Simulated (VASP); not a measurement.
The system is Ge2Mo.

```
Mo Ge
1.0
    -1.66010    1.66010    4.09319
     1.66010   -1.66010    4.09319
     1.66010    1.66010   -4.09319
Mo Ge
1 2
Cartesian
  0.0000 0.0000 0.0000
  0.0000 0.0000 2.7697
  0.0000 0.0000 5.4167
```

The cell comes from a database or a generator and needn't be the stable form of this composition.

* Program: VASP 6.6.1
* Task: relaxation of cell and atoms
* Functional: LDA
* Potentials or basis: VASP PAW LDA potentials, release 64 (Mo_sv, Ge_d)
* Cutoff: 600 eV
* k mesh: 10 × 10 × 10
* Occupations: fermi-dirac, width 0.05 eV
* Spin: no spin polarisation

At the start: pressure -5.2 GPa; volume 15.04 Å³/atom.

Where does the relaxation end?

Over 10 steps the energy falls by 7.8 meV/atom and the volume is 14.60 Å³/atom (-3.0 %); space group I4/mmm (No. 139, to 0.05 Å).

The path:
```tsv
step	energy change (eV)	largest force (eV/Å)	pressure (GPa)	volume (Å³)
1	0.0000	0.0097	-5.24	45.12
2	0.0261	0.2081	8.98	41.98
3	-0.0228	0.0728	0.00	43.81
4	-0.0228	0.0746	0.09	43.78
5	-0.0234	0.0042	0.03	43.78
6	-0.0234	0.0125	0.04	43.78
7	-0.0234	0.0094	0.05	43.78
8	-0.0234	0.0002	-0.08	43.81
9	-0.0234	0.0042	-0.04	43.80
10	-0.0234	0.0007	-0.01	43.79
```

Final structure:
```cif
data_structure
_symmetry_space_group_name_H-M 'P 1'
_symmetry_Int_Tables_number 1
_cell_length_a 4.6845
_cell_length_b 4.6845
_cell_length_c 4.6845
_cell_angle_alpha 139.013
_cell_angle_beta 139.013
_cell_angle_gamma 59.355
_cell_volume 43.79
loop_
_atom_site_label
_atom_site_type_symbol
_atom_site_fract_x
_atom_site_fract_y
_atom_site_fract_z
_atom_site_occupancy
Mo1 Mo 0.00000 0.00000 0.00000 1
Ge1 Ge 0.33791 0.33791 0.00000 1
Ge2 Ge 0.66209 0.66209 0.00000 1
```

Timing: the LDA cell relaxation behind this (3 atoms in its input) took 13 min of wall time on one MPI rank of Intel Xeon 6975P-C (Granite Rapids). The command was `mpirun -np 1 vasp_std > vasp.out`. The host was shared, so the time is rough.
